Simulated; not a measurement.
# BaAu₂: all-electron results

```xyz
3
Lattice="4.8040 0.0000 0.0000 -2.4020 4.1604 0.0000 0.0000 0.0000 4.1190" Properties=species:S:1:pos:R:3 pbc="T T T"
Ba    0.0000    0.0000    0.0000
Au    0.0000    2.7736    2.0595
Au    2.4020    1.3868    2.0595
```

Atoms are numbered in the order listed.

The conventional cell has a = 4.804 Å, b = 4.804 Å, c = 4.119 Å, α = 90.00°, β = 90.00°, γ = 120.00°. Ba (atom 1) is surrounded by 12 Au at 3.45 Å. Au (atom 2) has 3 Au at 2.77 Å as nearest neighbours.

The cell is COD entry 1510358, as deposited and not checked against the literature; nothing was relaxed.

Spin–orbit coupling is left out, though it moves levels of the heavy atoms by tenths of an eV or more.

All numbers are computed: DFT, PBE, all-electron LAPW, scalar-relativistic; DFT, PBE, PAW with the program's default frozen-core files, scalar-relativistic.

For LAPW: a Γ-centred 9×9×9 k mesh, Fermi–Dirac smearing of 0.03 eV, basis error target 1 meV/atom, no spin polarisation. PAW takes a cutoff of 420 eV at this cell. The runs share mesh, smearing and spin set-up. Values come from LAPW unless marked.

```json
{"Bader charges (from the PAW run)": "Ba1 +1.31, Au2 -0.66 e", "Löwdin charges (with 0.49 e of the cell spilling out of the atomic basis, so their sizes and signs hang on that basis)": "Ba1 1.24, Au2 -0.38 e", "Band gap": "none: bands cross the Fermi level, a metal", "Density of states at the Fermi level (0.2 eV bin)": "0.64 states/eV per cell", "Volume per atom": "185.2 bohr³"}
```

Q: Pressure at this cell: what does the calculation give?

A: 3.14 GPa.

Q: Predict this quantity. Stress xx, yy, zz (compression positive).

A: 3.39, 3.39, 2.63 GPa.

Timing: of two timed runs behind this (inputs of 3 atoms), the shorter needed 38 s of wall time and the longer 2.2 min, on one thread (processor not recorded). Launch command: `dft run input.yaml --threads 1 --pin off --max-ram 3072MiB --backend cpu --events-out ev --progress --plain --runs-dir out`. The program was a development build.
